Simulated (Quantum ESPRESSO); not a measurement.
**Nb3In under changes of volume**

One of the cells (19.096 Å³/atom); the others are scaled copies at fixed shape and fractional positions:

```
CELL_PARAMETERS angstrom
1.73763 -2.32510 0.00000
1.73763 2.32510 0.00000
0.00000 0.00000 9.45286
ATOMIC_POSITIONS crystal
In 0.00000 0.00000 0.00000
Nb 0.50000 0.50000 0.25668
Nb 0.00000 0.00000 0.50000
Nb 0.50000 0.50000 0.74332
```

The cell comes from a database or a generator and needn't be the stable form of this composition.

- Program: Quantum ESPRESSO 7.5
- Functional: r2SCAN
- Potentials or basis: SG15 PBE 1.2
- Cutoff: 952 eV
- Density cutoff: 3810 eV
- k mesh: 4 × 4 × 1
- Occupations: fermi-dirac, width 0.05 eV
- Spin: no spin polarisation

```csv
volume (Å³/atom),energy over the lowest point (meV/atom),pressure (GPa)
17.950,17.81,7.0
18.332,4.59,3.2
18.714,0.00,-0.2
19.096,3.14,-3.3
19.477,13.46,-6.1
19.859,?,?
20.241,52.39,-10.8
```

Task: What does the run at 19.859 Å³/atom give?

Result: Energy over the lowest point 30.10 meV/atom; pressure -8.6 GPa.

Worked out: A Birch-Murnaghan fit of order 3 (a polynomial in V^(-2/3)) to the other rows has its minimum at 18.74 Å³/atom with B0 = V·E''(V) = 159 GPa and B' = 4.0 at fixed shape and positions, which overstates the stiffness. It gives 30.03 meV/atom at 19.859 Å³/atom, against the run's 30.10, and -dE/dV = -8.2 GPa, against -8.6.

Energies are extrapolated to zero smearing.

Caveats: all runs use coarse meshes; the potentials were made for another functional, which shifts forces and pressure.

Time and hardware: 7 timed runs behind this (r2SCAN single point; inputs of 4 atoms) took 27 to 32 s of wall time each (median 30 s), on 4 MPI ranks of Arm Neoverse V1. Launch command: `OMP_NUM_THREADS=1 mpirun -n 4 pw.x -in pw.in > pw.out`. The hosts were shared with other jobs, which can slow a run.
